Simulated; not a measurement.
# SnS2 (Berndtite-2T) under changes of volume

One of the cells (22.432 Å³/atom); the others are scaled copies at fixed shape and fractional positions:

```
Sn S
1.0
     3.63900    0.00000    0.00000
    -1.81950    3.15147    0.00000
     0.00000    0.00000    5.86800
Sn S
1 2
Cartesian
  0.0000 0.0000 0.0000
  1.8195 1.0505 4.4010
  0.0000 2.1010 1.4670
```

- Program: an electronic-structure code
- Functional: PBEsol
- Dispersion: D3(BJ)
- Potentials or basis: built-in PAW
- Cutoff: 420 eV (not typed: the program's choice for these potentials)
- k mesh: 8 × 8 × 5
- Occupations: fermi-dirac, width 0.05 eV
- Spin: no spin polarisation

| volume (Å³/atom) | energy over the lowest point (meV/atom) | pressure (GPa) | gap on the mesh (eV) | largest force (eV/Å) |
| --- | --- | --- | --- | --- |
| 21.086 | ? | ? | ? | ? |
| 21.535 | 4.84 | 2.7 | 1.46 | 0.544 |
| 21.983 | 0.00 | 0.8 | 1.41 | 0.319 |
| 22.432 | 0.30 | -1.0 | 1.37 | 0.112 |
| 22.880 | 5.16 | -2.5 | 1.33 | 0.078 |
| 23.329 | 14.09 | -3.9 | 1.29 | 0.253 |
| 23.778 | 26.64 | -5.1 | 1.25 | 0.414 |

What does the run at 21.086 Å³/atom give?

Energy over the lowest point 15.42 meV/atom; pressure 4.9 GPa; gap on the mesh 1.50 eV; largest force 0.788 eV/Å.

Worked out: A Birch-Murnaghan fit of order 3 (a polynomial in V^(-2/3)) to the other rows has its minimum at 22.18 Å³/atom with B0 = V·E''(V) = 86 GPa and B' = 4.8 at fixed shape and positions, which overstates the stiffness. It gives 15.48 meV/atom at 21.086 Å³/atom, against the run's 15.42, and -dE/dV = 4.9 GPa, against 4.9. A straight line through the other rows of the gap, of slope -2.09 eV per unit of ln V, extrapolates to 1.50 eV, against the run's 1.50.

Energies are extrapolated to zero smearing.

Caveats: odd divisions of the mesh miss points on the zone boundary, where band edges often lie, so the gap on the mesh can be too wide; spin-orbit coupling is left out, which moves the levels of the heavy elements; the PAW data sets come from PBE, with cores solved anew for the run's functional, which leaves a small shift of forces and pressure.

A mesh can miss the band edges.

Time and hardware: 7 timed runs behind this (PBEsol+D3(BJ) single point; inputs of 3 atoms) needed 2.5 to 3.7 s of wall time each (median 2.6 s), on 2 threads of Arm Neoverse N1. Launch command: `dft run input.yaml --threads 2 --pin off --max-ram 5120MiB --backend cpu --events-out ev --progress --plain --runs-dir out`. The hosts were shared, so the times are rough. The program was a development build.
